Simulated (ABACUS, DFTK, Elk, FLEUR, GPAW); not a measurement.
## Fitting the PBEsol energy curve of CaO

It takes space group Fm-3m (No. 225, cubic). Conventional cell: a = 4.807 Å, b = 4.807 Å, c = 4.807 Å, α = 90.00°, β = 90.00°, γ = 90.00°. Around Ca (site symmetry m-3m) lie 6 O at 2.40 Å. O (site symmetry m-3m) is surrounded by 6 Ca at 2.40 Å.

The cell is a database's computed one, not the measured one.

The cell was scaled at fixed shape and fractions and run with DFTK, PseudoDojo SR PBEsol 0.4.1 standard (PBEsol), cutoff 1143 eV; PBEsol, k mesh 10 × 10 × 10 on the cell of 2 atoms, fermi-dirac occupations of 0.05 eV, no spin polarisation, no spin-orbit coupling. Energies are those that the program minimises, any entropy of the smearing included.

```tsv
V (Å³/atom)	energy over the lowest row (meV/atom)
13.0524	5.67
13.3301	0.62
13.6078	0.00
13.8855	?
14.1632	10.24
14.4410	20.31
14.7187	33.23
```

Fit the third-order Birch-Murnaghan form, give V0, B0 and B′, and predict the energy left open.

With y = (V0/V)^(2/3), E = E0 + (9 V0 B0/16) [(y - 1)³ B′ + (y - 1)² (6 - 4y)]. Least squares through the rows shown give V0 = 13.5091 Å³/atom, E0 = -0.26 meV, B0 = 115.6 GPa (1 eV/Å³ = 160.218 GPa) and B′ = 4.40, with a largest miss of 0.01 meV. At V = 13.8855 the form with these constants gives 3.34 meV; the run gave 3.34 meV an atom. Other set-ups at this level, from all their volumes (Å³/atom, GPa): ABACUS, PseudoDojo NC SR 0.4.1 PBEsol standard, plane waves: V0 13.509, B0 115.6; Elk, all-electron APW+lo, large basis: V0 13.539, B0 115.3; FLEUR, all-electron, FLAPW: V0 13.539, B0 115.7; GPAW, PAW data sets generated for this functional: V0 13.639, B0 115.

Wall time of the runs with 2 atoms in the input: PBEsol equation of state in GPAW, 2.3 min on one thread. The times give a sense of scale. The hosts were shared, so the times are rough.
